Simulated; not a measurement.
**LiNbO3: field gradients against cell size**

Reference cell: an entry of the Crystallography Open Database (COD) whose atoms were relaxed with PBE, the cell held.

```
Li Nb O
1.0
     2.60600    1.50457    4.78533
    -2.60600    1.50457    4.78533
     0.00000   -3.00915    4.78533
Li Nb O
2 2 6
Direct
  0.35648 0.35648 0.35648
  0.64352 0.64352 0.64352
  0.14395 0.14395 0.14395
  0.85605 0.85605 0.85605
  0.56181 0.95517 0.21626
  0.21626 0.56181 0.95517
  0.95517 0.21626 0.56181
  0.43819 0.04483 0.78374
  0.78374 0.43819 0.04483
  0.04483 0.78374 0.43819
```

Atoms are numbered from 1 in the order listed; like atoms form one site, named after its first atom.

Computed with an electronic-structure code: DFT, PBE, plane waves and PAW, scalar-relativistic, 420 eV cutoff, Γ-centred 7×7×7 k-points, Fermi–Dirac smearing 0.02 eV.

The cell is scaled uniformly, and the ions relax again at each size. Sites with gradients under 0.05 are left out.

V_zz in 10²¹ V/m²:

```
V/V₀  Nb V_zz (η)   O V_zz (η)
0.94  7.95 (0.00)  2.23 (0.66)
0.96  7.79 (0.00)  2.12 (0.69)
1.00  7.55 (0.00)  1.89 (0.74)
1.02  7.50 (0.00)  1.78 (0.77)
1.06  7.61 (0.00)  1.58 (0.82)
```

**Question.** One more run gives Nb 7.58 (0.00), O 1.68 (0.80). At which V/V₀ was it made?

**Answer.** V/V₀ = 1.04. O changes steadily, and interpolating it between the rows gives 1.040. Logarithmic slopes d ln|V_zz|/d ln V over the series, for the sites that change steadily: O -2.9. Point charges on a uniformly scaled lattice would give −1; atoms that shift within the cell as it changes, and charge that moves in the bonds, make the difference.

On Nb the rows don't lie on one smooth curve; each relaxation stops at forces of about 0.02 eV/Å, which can cause such scatter.

Without spin–orbit coupling (the program notes it for Nb) the gradients can shift by some per cent, and by up to a factor of two, as the program warns.

Run times: 7 timed runs behind this (inputs of 10 atoms) took 8.8 to 18 s of wall time each (median 11 s), on 4 threads of Intel Xeon Platinum 8488C (Sapphire Rapids). Launch command: `dft run input.yaml --threads 4 --pin off --max-ram 8192MiB --backend cpu --events-out ev --progress --plain --runs-dir out`. The hosts were shared, and the program was a development build.
